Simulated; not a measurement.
Density of states of a AlGaAs2 cell (a packing that fell into a crystal (Pmm2 at 0.1 Å)), per eV and atom, broadened by Gaussian smearing of width 0.1 eV and averaged over bins of 0.3 eV, from 8 eV under the Fermi level at most up to where the solved bands end.

Level of theory: DFT PBEsol, scalar-relativistic, plane waves, PAW.

Cutoff 420 eV; k points 7×6×7 on the computed 8-atom cell (Γ-centred); Gaussian smearing, width 0.10 eV; no spin polarisation.

```yaml
crystal:
  lattice:
    - [5.20951, 0.00032, -0.00053]
    - [0.00129, 5.60572, 0.00739]
    - [0.00060, 0.01122, 5.01413]
  atoms:
    - { symbol: Al, position: [0.83953, 0.79364, 0.01436] }
    - { symbol: Al, position: [0.33937, 0.64050, 0.51541] }
    - { symbol: Ga, position: [0.33926, 0.15467, 0.51587] }
    - { symbol: Ga, position: [0.33929, 0.37786, 0.01481] }
    - { symbol: As, position: [0.33974, 0.84140, 0.01484] }
    - { symbol: As, position: [0.83919, 0.28532, 0.01632] }
    - { symbol: As, position: [0.83938, 0.68790, 0.51457] }
    - { symbol: As, position: [0.83927, 0.14616, 0.51344] }
```

```csv
E − E_F (eV),total,As 4p,Ga 4p,Al 3p,Ga 4s
-7.90,0.153,0.046,0.019,0.009,0.049
-7.60,0.138,0.045,0.013,0.010,0.043
-7.30,0.208,0.071,0.023,0.014,0.053
-7.00,0.214,0.078,0.023,0.014,0.051
-6.70,0.177,0.069,0.018,0.011,0.035
-6.40,0.276,0.120,0.030,0.019,0.041
-6.10,0.331,0.166,0.035,0.035,0.036
-5.80,0.390,0.197,0.043,0.038,0.038
-5.50,0.366,0.187,0.042,0.043,0.037
-5.20,0.389,0.211,0.042,0.041,0.035
-4.90,0.369,0.202,0.041,0.038,0.035
-4.60,0.386,0.208,0.043,0.038,0.037
-4.30,0.363,0.200,0.040,0.035,0.035
-4.00,0.405,0.225,0.045,0.047,0.034
-3.70,0.412,0.241,0.038,0.046,0.030
-3.40,0.431,0.254,0.047,0.051,0.028
-3.10,0.406,0.240,0.042,0.048,0.026
-2.80,0.472,0.277,0.062,0.064,0.020
-2.50,0.526,0.314,0.067,0.068,0.021
-2.20,0.525,0.319,0.070,0.065,0.021
-1.90,0.487,0.295,0.081,0.062,0.015
-1.60,0.489,0.303,0.069,0.056,0.014
-1.30,0.460,0.275,0.076,0.049,0.016
-1.00,0.412,0.230,0.077,0.043,0.014
-0.70,0.345,0.185,0.059,0.035,0.018
-0.40,0.359,0.158,0.077,0.044,0.026
-0.10,0.312,0.147,0.060,0.030,0.021
0.20,0.354,0.161,0.066,0.035,0.025
0.50,0.279,0.120,0.056,0.026,0.025
0.80,0.348,0.143,0.061,0.044,0.032
1.10,0.351,0.141,0.047,0.057,0.027
1.40,0.409,0.143,0.083,0.057,0.029
1.70,0.459,0.145,0.086,0.081,0.030
2.00,0.446,0.175,0.063,0.074,0.024
2.30,0.345,0.101,0.070,0.060,0.024
```

The columns after the total are the largest Löwdin projections on the valence shells of the potentials, so they needn't add up, and the weight of a shell that a potential lacks goes to other orbitals. The cell has no gap on the mesh.

Cost: 2 runs of about 9 core-minutes in all (earlier runs that led there not counted), on Intel Xeon Processor @ 2.70GHz (shared hosts).